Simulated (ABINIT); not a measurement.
# SnAs (Fm-3m) in ABINIT: notebook

The runs below take SnAs through equation of state, band structure, with BP86+D2, PBE, PW91, LDA.

Program: ABINIT 10.8.3 (patched build). These are calculated values, not measurements. Logs are shortened: lines on timing, memory, paths and dates and some standing lists are left out, and cuts for length are marked. The log counts tension as positive stress, the text compression.

## 1. The structure

It takes space group Fm-3m (No. 225, cubic). Conventional cell: a = 5.681 Å, b = 5.681 Å, c = 5.681 Å, α = 90.00°, β = 90.00°, γ = 90.00°. Sn (site symmetry m-3m) is surrounded by 6 As at 2.84 Å. Around As (site symmetry m-3m) lie 6 Sn at 2.84 Å.

## 2. Equation of state, BP86+D2

Input file run.abi:

```
ndtset 7
getwfk -1
scalecart1 3*0.9795861087
scalecart2 3*0.9864848297
scalecart3 3*0.9932883884
scalecart4 3*1.0000000000
scalecart5 3*1.0066227096
scalecart6 3*1.0131594038
scalecart7 3*1.0196128224

pp_dirpath "./"
pseudos "Sn.GGA_PBE-JTH.xml, As.GGA_PBE-JTH.xml"

acell 3*1.0 Angstrom
rprim
     0.0000000000     2.8405000000     2.8405000000
     2.8405000000     0.0000000000     2.8405000000
     2.8405000000     2.8405000000     0.0000000000
ntypat 2
znucl 50 33
natom 2
typat 1 2
xred
     0.0000000000     0.0000000000     0.0000000000
     0.5000000000     0.5000000000     0.5000000000

ecut 22.0
pawecutdg 44.0

kptopt 1
ngkpt 8 8 8
nshiftk 1
shiftk 0.0 0.0 0.0

ixc -106132
vdw_xc 5

nband 19
occopt 3
tsmear 0.00183747

nstep 100
tolvrs 1.0e-9

iomode 3
prtwf 1
prtden 0
prteig 0
prtebands 0
enunit 1
```

Potentials or basis: JTH PAW PBE v2.0.

Command:

```console
$ abinit run.abi > log 2>&1
```

run.abo:

```text
.Version 10.8.3 of ABINIT
 DATASET    1 : space group Fm -3 m (#225); Bravais cF (face-center cubic)
================================================================================
 Values of the parameters that define the memory need for DATASET  1.
     intxc =       0    ionmov =       0      iscf =      17    lmnmax =      18
     lnmax =       6     mgfft =      32  mpssoang =       3    mqgrid =    3001
     natom =       2  nloc_mem =       2    nspden =       1   nspinor =       1
    nsppol =       1      nsym =      48    n1xccc =       1    ntypat =       2
    occopt =       3   xclevel =       2
       mpw =        1448          nfft =       32768          nkpt =          29
 PAW method is used; the additional fine FFT grid is defined by:
   mgfftf=        48    nfftf =    110592
================================================================================
================================================================================
[... 71 lines left out ...]
 DATASET    7 : space group Fm -3 m (#225); Bravais cF (face-center cubic)
================================================================================
 Values of the parameters that define the memory need for DATASET  7.
     intxc =       0    ionmov =       0      iscf =      17    lmnmax =      18
     lnmax =       6     mgfft =      36  mpssoang =       3    mqgrid =    3001
     natom =       2  nloc_mem =       2    nspden =       1   nspinor =       1
    nsppol =       1      nsym =      48    n1xccc =       1    ntypat =       2
    occopt =       3   xclevel =       2
       mpw =        1628          nfft =       46656          nkpt =          29
 PAW method is used; the additional fine FFT grid is defined by:
   mgfftf=        48    nfftf =    110592
================================================================================
================================================================================

--------------------------------------------------------------------------------
------------- Echo of variables that govern the present computation ------------
--------------------------------------------------------------------------------
 -outvars: echo values of preprocessed input variables --------
            acell      1.8897261259E+00  1.8897261259E+00  1.8897261259E+00 Bohr
              amu      1.18710000E+02  7.49215900E+01
             ecut      2.20000000E+01 Hartree
           enunit           1
           getwfk          -1
              ixc     -106132
           jdtset        1    2    3    4    5    6    7
         kptrlatt        8    0    0      0    8    0      0    0    8
          kptrlen1     5.94896294E+01
          kptrlen2     5.99085843E+01
          kptrlen3     6.03217600E+01
          kptrlen4     6.07293518E+01
          kptrlen5     6.11315447E+01
          kptrlen6     6.15285139E+01
          kptrlen7     6.19204258E+01
            natom           2
            nband          19
           ndtset           7
            ngfft1         32      32      32
            ngfft2         32      32      32
            ngfft3         32      32      32
            ngfft4         36      36      36
            ngfft5         36      36      36
            ngfft6         36      36      36
            ngfft7         36      36      36
          ngfftdg          48      48      48
             nkpt          29
            nstep         100
             nsym          48
           ntypat           2
           occopt           3
        pawecutdg      4.40000000E+01 Hartree
         pawxcdev           0
           prtden           0
        prtebands           0
           prteig           0
            rprim1     0.0000000000E+00  2.7825143418E+00  2.7825143418E+00
                       2.7825143418E+00  0.0000000000E+00  2.7825143418E+00
                       2.7825143418E+00  2.7825143418E+00  0.0000000000E+00
            rprim2     0.0000000000E+00  2.8021101588E+00  2.8021101588E+00
[... 27 lines left out ...]
            xcart6     0.0000000000E+00  0.0000000000E+00  0.0000000000E+00
                       5.4384036749E+00  5.4384036749E+00  5.4384036749E+00
            xcart7     0.0000000000E+00  0.0000000000E+00  0.0000000000E+00
                       5.4730441227E+00  5.4730441227E+00  5.4730441227E+00
             xred      0.0000000000E+00  0.0000000000E+00  0.0000000000E+00
                       5.0000000000E-01  5.0000000000E-01  5.0000000000E-01
            znucl       50.00000   33.00000

================================================================================

 chkinp: Checking input parameters for consistency, jdtset=   1.

 chkinp: Checking input parameters for consistency, jdtset=   2.
[... 36 lines left out ...]
 getcut: wavevector=  0.0000  0.0000  0.0000  ngfft=  48  48  48
         ecut(hartree)=     44.000   => boxcut(ratio)=   2.16172

--- Pseudopotential description ------------------------------------------------
- pspini: atom type   1  psp file is ./Sn.GGA_PBE-JTH.xml
 Pseudopotential format is: paw10
 basis_size (lnmax)=  6 (lmn_size= 18), orbitals=   0   0   1   1   2   2
 Spheres core radius: rc_sph= 2.51086398
 Shapefunction is BESSEL type: shapef(r,l)=aa(1,l)*jl(q(1,l)*r)+aa(2,l)*jl(q(2,l)*r)
 Radius for shape functions =  1.40702157
 Compensation charge density is not taken into account in XC energy/potential

- pspini: atom type   2  psp file is ./As.GGA_PBE-JTH.xml
 Pseudopotential format is: paw10
 basis_size (lnmax)=  6 (lmn_size= 18), orbitals=   0   0   1   1   2   2
 Spheres core radius: rc_sph= 2.10391912
 Shapefunction is BESSEL type: shapef(r,l)=aa(1,l)*jl(q(1,l)*r)+aa(2,l)*jl(q(2,l)*r)
 Radius for shape functions =  1.70360438
 Compensation charge density is not taken into account in XC energy/potential

   1.42553372E+03                                ecore*ucvol(ha*bohr**3)
--------------------------------------------------------------------------------

[... 1241 lines left out ...]
-Cartesian components of stress tensor (GPa)         [Pressure= -4.5412E+00 GPa]
- sigma(1 1)=  4.54118795E+00  sigma(3 2)=  0.00000000E+00
- sigma(2 2)=  4.54118795E+00  sigma(3 1)=  0.00000000E+00
- sigma(3 3)=  4.54118795E+00  sigma(2 1)=  0.00000000E+00

== END DATASET(S) ==============================================================
================================================================================

 -outvars: echo values of variables after computation  --------
            acell      1.8897261259E+00  1.8897261259E+00  1.8897261259E+00 Bohr
           etotal1    -1.8376536410E+02
           etotal2    -1.8376613208E+02
           etotal3    -1.8376648411E+02
           etotal4    -1.8376648012E+02
           etotal5    -1.8376616090E+02
           etotal6    -1.8376556672E+02
           etotal7    -1.8376472977E+02
            fcart1    -0.0000000000E+00 -0.0000000000E+00 -0.0000000000E+00
                      -0.0000000000E+00 -0.0000000000E+00 -0.0000000000E+00
            fcart2    -0.0000000000E+00 -0.0000000000E+00 -0.0000000000E+00
                      -0.0000000000E+00 -0.0000000000E+00 -0.0000000000E+00
            fcart3    -0.0000000000E+00 -0.0000000000E+00 -0.0000000000E+00
                      -0.0000000000E+00 -0.0000000000E+00 -0.0000000000E+00
            fcart4    -0.0000000000E+00 -0.0000000000E+00 -0.0000000000E+00
                      -0.0000000000E+00 -0.0000000000E+00 -0.0000000000E+00
            fcart5    -0.0000000000E+00 -0.0000000000E+00 -0.0000000000E+00
                      -0.0000000000E+00 -0.0000000000E+00 -0.0000000000E+00
[... 38 lines left out ...]
                       0.0000000000E+00  0.0000000000E+00  0.0000000000E+00
           xangst1     0.0000000000E+00  0.0000000000E+00  0.0000000000E+00
                       2.7825143418E+00  2.7825143418E+00  2.7825143418E+00
           xangst2     0.0000000000E+00  0.0000000000E+00  0.0000000000E+00
                       2.8021101588E+00  2.8021101588E+00  2.8021101588E+00
           xangst3     0.0000000000E+00  0.0000000000E+00  0.0000000000E+00
                       2.8214356673E+00  2.8214356673E+00  2.8214356673E+00
           xangst4     0.0000000000E+00  0.0000000000E+00  0.0000000000E+00
                       2.8405000000E+00  2.8405000000E+00  2.8405000000E+00
           xangst5     0.0000000000E+00  0.0000000000E+00  0.0000000000E+00
                       2.8593118066E+00  2.8593118066E+00  2.8593118066E+00
           xangst6     0.0000000000E+00  0.0000000000E+00  0.0000000000E+00
                       2.8778792865E+00  2.8778792865E+00  2.8778792865E+00
           xangst7     0.0000000000E+00  0.0000000000E+00  0.0000000000E+00
                       2.8962102220E+00  2.8962102220E+00  2.8962102220E+00
             xred      0.0000000000E+00  0.0000000000E+00  0.0000000000E+00
                       5.0000000000E-01  5.0000000000E-01  5.0000000000E-01
 Calculation completed.
```

Run time: 2.9 min. Hardware: 1 thread of Arm Neoverse V2, shared host; peak memory 0.16 GiB.

What came out:

```
Equilibrium volume                      : 22.68 Å³/atom
Bulk modulus                            : 79 GPa
Pressure derivative of the bulk modulus : 5.6
```

Energy against volume, from the lowest point:
```
volume (Å³/atom)  energy (meV/atom)
          21.543              15.24
          22.002               4.79
          22.460               0.00
          22.918               0.05
          23.377               4.40
          23.835              12.48
          24.294              23.87
```

Caveat: pressures at fixed basis lie under the slope of the energies; the PAW data sets were made with another functional, which shifts forces and pressure a little.

## 3. Band structure, PBE

Input file run.abi:

```
# Datasets: ground state, then fixed potential
ndtset 2

# Pseudopotentials
pp_dirpath "./"
pseudos "Sn.upf, As.upf"

# Structure
acell 4.0170736239 4.0170736239 4.0170736239 Angstrom
rprim
     0.0000000000     0.7071067812     0.7071067812
     0.7071067812     0.0000000000     0.7071067812
     0.7071067812     0.7071067812     0.0000000000
ntypat 2
znucl 50 33
natom 2
typat 1 2
xcart
     0.0000000000     0.0000000000     0.0000000000
     2.8405000000     2.8405000000     2.8405000000 Angstrom

# Plane-wave basis
ecut 42.0

# Exchange and correlation
ixc 11

# Bands and occupations
occopt 3
tsmear 0.05 eV

# SCF cycle
nstep 100

# Output
iomode 3
prtwf 0
prteig 0
prtebands 0
enunit 1
prtden1 1

# Dataset 1
kptopt1 1
ngkpt1 8 8 8
nshiftk1 1
shiftk1 0.0 0.0 0.0
nband1 19
tolvrs1 1.0e-10

# Dataset 2: bands along G-X-W-K-G-L-U-W-L-K
iscf2 -2
getden2 1
nband2 25
nbdbuf2 4
tolwfr2 1.0e-11
kptopt2 -9
ndivsm2 5
prteig2 1
kptbounds2
     0.0000000000     0.0000000000     0.0000000000
     0.5000000000     0.0000000000     0.5000000000
     0.5000000000     0.2500000000     0.7500000000
     0.3750000000     0.3750000000     0.7500000000
     0.0000000000     0.0000000000     0.0000000000
     0.5000000000     0.5000000000     0.5000000000
     0.6250000000     0.2500000000     0.6250000000
     0.5000000000     0.2500000000     0.7500000000
     0.5000000000     0.5000000000     0.5000000000
     0.3750000000     0.3750000000     0.7500000000
```

Potentials or basis: PseudoDojo NC SR PBE v0.4.1 standard.

Command:

```console
$ abinit run.abi > log 2>&1
```

Run time: 3.9 min. Hardware: 1 thread of Arm Neoverse V2, shared host; peak memory 0.21 GiB.

It converged, with:

- Free energy: -5030.7327 eV
- Pressure: 5.0 GPa
- Band gap on the k mesh: none (metal or under the smearing width)
- Valence electrons inside the program's atomic spheres: Sn 10.53; As 12.33

Levels at the corners of the path, in eV from the Fermi level:
| point | band 10 | band 11 | band 12 | band 13 | band 14 | band 15 | band 16 | band 17 | band 18 | band 19 |
| --- | --- | --- | --- | --- | --- | --- | --- | --- | --- | --- |
| Γ | -21.54 | -13.28 | -2.43 | -1.04 | -1.04 | -1.04 | 5.68 | 5.68 | 5.68 | 6.11 |
| X | -21.50 | -10.54 | -5.90 | -5.44 | -3.31 | -3.31 | 2.77 | 7.80 | 7.80 | 9.37 |
| W | -21.50 | -10.34 | -7.05 | -4.88 | -4.88 | 1.03 | 2.30 | 6.13 | 6.13 | 9.12 |
| K | -21.51 | -10.45 | -7.19 | -5.36 | -2.66 | -1.74 | 4.66 | 5.21 | 6.37 | 7.99 |
| Γ | -21.54 | -13.28 | -2.43 | -1.04 | -1.04 | -1.04 | 5.68 | 5.68 | 5.68 | 6.11 |
| L | -21.51 | -11.13 | -8.53 | -0.57 | -0.57 | 1.00 | 1.45 | 1.45 | 2.58 | 10.05 |
| U | -21.51 | -10.45 | -7.19 | -5.36 | -2.66 | -1.74 | 4.66 | 5.21 | 6.37 | 7.99 |
| W | -21.50 | -10.34 | -7.05 | -4.88 | -4.88 | 1.03 | 2.30 | 6.13 | 6.13 | 9.12 |
| L | -21.51 | -11.13 | -8.53 | -0.57 | -0.57 | 1.00 | 1.45 | 1.45 | 2.58 | 10.05 |
| K | -21.51 | -10.45 | -7.19 | -5.36 | -2.66 | -1.74 | 4.66 | 5.21 | 6.37 | 7.99 |

Caveat: spin-orbit coupling is left out, which moves the levels of the heavy elements.

## 4. Band structure, PW91, spin-orbit coupling, no magnetisation

Input file run.abi:

```
# Datasets: ground state, then fixed potential
ndtset 2

# Pseudopotentials
pp_dirpath "./"
pseudos "Sn.GGA_PBE-JTH.xml, As.GGA_PBE-JTH.xml"

# Structure
acell 3*1.0
rprim
     0.0000000000     5.3677670570     5.3677670570
     5.3677670570     0.0000000000     5.3677670570
     5.3677670570     5.3677670570     0.0000000000
ntypat 2
znucl 50 33
natom 2
typat 1 2
xcart
     0.0000000000     0.0000000000     0.0000000000
     5.3677670570     5.3677670570     5.3677670570

# Plane-wave basis
ecut 22.0
pawecutdg 44.0

# Exchange and correlation
ixc -109134

# Bands and occupations
occopt 3
tsmear 0.05 eV

# Spin
nspinor 2
nspden 1
pawspnorb 1

# SCF cycle
nstep 100

# Output
iomode 3
prtwf 0
prteig 0
prtebands 0
enunit 1
prtden1 1

# Dataset 1
kptopt1 4
ngkpt1 8 8 8
nshiftk1 1
shiftk1 0.0 0.0 0.0
nband1 38
tolvrs1 1.0e-9

# Dataset 2: bands along G-X-W-K-G-L-U-W-L-K
iscf2 -2
getden2 1
nband2 50
nbdbuf2 8
tolwfr2 1.0e-11
kptopt2 -9
ndivsm2 6
prteig2 1
prtvol2 -3
kptbounds2
     0.0000000000     0.0000000000     0.0000000000
     0.5000000000     0.0000000000     0.5000000000
     0.5000000000     0.2500000000     0.7500000000
     0.3750000000     0.3750000000     0.7500000000
     0.0000000000     0.0000000000     0.0000000000
     0.5000000000     0.5000000000     0.5000000000
     0.6250000000     0.2500000000     0.6250000000
     0.5000000000     0.2500000000     0.7500000000
     0.5000000000     0.5000000000     0.5000000000
     0.3750000000     0.3750000000     0.7500000000
```

Potentials or basis: JTH PAW PBE v2.0.

Command:

```console
$ abinit run.abi > log 2>&1
```

Wall time 8.9 min (1 thread of Arm Neoverse V2, shared host); peak memory 0.34 GiB.

The run converged. Its results:

| Item | Value |
| --- | --- |
| Free energy | -5000.3091 eV |
| Pressure | 4.9 GPa |
| Band gap on the k mesh | none (metal or under the smearing width) |
| Valence electrons inside the program's atomic spheres | Sn 11.91; As 12.63 |

Levels at the corners of the path, in eV from the Fermi level:
```csv
point,band 28,band 29,band 30,band 31,band 32,band 33
Γ,-0.91,-0.91,-0.91,5.12,5.12,5.90
X,-3.43,-3.17,-3.17,2.85,2.85,7.46
W,-4.83,1.02,1.02,2.29,2.29,6.10
K,-2.66,-1.72,-1.72,4.67,4.67,5.19
Γ,-0.91,-0.91,-0.91,5.12,5.12,5.90
L,-0.46,0.88,0.88,1.36,1.36,1.65
U,-2.66,-1.72,-1.72,4.67,4.67,5.19
W,-4.83,1.02,1.02,2.29,2.29,6.10
L,-0.46,0.88,0.88,1.36,1.36,1.65
K,-2.66,-1.72,-1.72,4.67,4.67,5.19
```

Caveat: the PAW data sets were made with another functional, which shifts forces and pressure a little.

## 5. Equation of state, LDA

Input file run.abi:

```
# Datasets: one volume each
ndtset 7
getwfk -1
scalecart1 3*0.9795861087
scalecart2 3*0.9864848297
scalecart3 3*0.9932883884
scalecart4 3*1.0000000000
scalecart5 3*1.0066227096
scalecart6 3*1.0131594038
scalecart7 3*1.0196128224

# Pseudopotentials
pp_dirpath "./"
pseudos "Sn.LDA_PW-JTH.xml, As.LDA_PW-JTH.xml"

# Structure
acell 7.5911689717 7.5911689717 7.5911689717
rprim
     0.0000000000     0.7071067812     0.7071067812
     0.7071067812     0.0000000000     0.7071067812
     0.7071067812     0.7071067812     0.0000000000
ntypat 2
znucl 50 33
natom 2
typat 1 2
xred
     0.0000000000     0.0000000000     0.0000000000
     0.5000000000     0.5000000000     0.5000000000

# Plane-wave basis
ecut 21.0
pawecutdg 42.0

# k points
kptopt 1
ngkpt 8 8 8
nshiftk 1
shiftk 0.0 0.0 0.0

# Exchange and correlation
ixc 7

# Bands and occupations
nband 19
occopt 3
tsmear 0.05 eV

# SCF cycle
nstep 100
tolvrs 1.0e-9

# Output
iomode 3
prtwf 1
prtden 0
prteig 0
prtebands 0
```

Potentials or basis: JTH PAW LDA v2.0.

Command:

```console
$ abinit run.abi > log 2>&1
```

Run time: 1.9 min. Hardware: 1 thread of Arm Neoverse V2, shared host; peak memory 0.14 GiB.

It converged, with:

```yaml
Equilibrium_volume: 22.82 Å³/atom
Bulk_modulus: 75 GPa
Pressure_derivative_of_the_bulk_modulus: "4.9 (rough: it moves with the points fitted)"
```

Energy against volume, from the lowest point:
```tsv
volume (Å³/atom)	energy (meV/atom)
21.543	18.54
22.002	7.20
22.460	1.14
22.918	0.00
23.377	2.88
23.835	9.52
24.294	19.56
```

Caveat: the cutoff is too short for stress, so the log's stress isn't used; pressures at fixed basis lie under the slope of the energies.

## 6. The reference run

An earlier run on the cell as given: functional PBE; potentials or basis JTH PAW PBE v2.0; cutoff 599 eV; k mesh 8 × 8 × 8; occupations fermi-dirac, width 0.05 eV; no spin polarisation.

- Pressure: 4.9 GPa
- Band gap on the k mesh: none (metal or under the smearing width)
- Valence electrons inside the program's atomic spheres: Sn 11.90; As 12.62

## 7. The runs side by side

```tsv
task	level	potentials or basis	spin	cutoff (eV)	fine-grid cutoff	gap on the mesh (eV)	pressure (GPa)	V0 of scaled cells (Å³/atom)	B0 (GPa)
equation of state	BP86+D2	JTH PAW PBE v2.0	off	599	1197.3 eV	-	-	22.68	79
band structure	PBE	PseudoDojo NC SR PBE v0.4.1 standard	off	1143	-	none	5.0	-	-
band structure	PW91	JTH PAW PBE v2.0	SOC, no magnetisation	599	1197.3 eV	none	4.9	-	-
equation of state	LDA	JTH PAW LDA v2.0	off	571	1142.88 eV	-	-	22.82	75
single point	PBE	JTH PAW PBE v2.0	off	599	1197.3 eV	none	4.9	-	-
```

Alike in all rows: cell as given; k mesh 8 × 8 × 8; smearing fermi-dirac 0.05 eV.

Caveats: pressures at fixed basis lie under the slope of the energies (some runs); the PAW data sets were made with another functional, which shifts forces and pressure a little (some runs); spin-orbit coupling is left out, which moves the levels of the heavy elements (some runs).

Absolute energies hang on the potentials; compare differences alone.
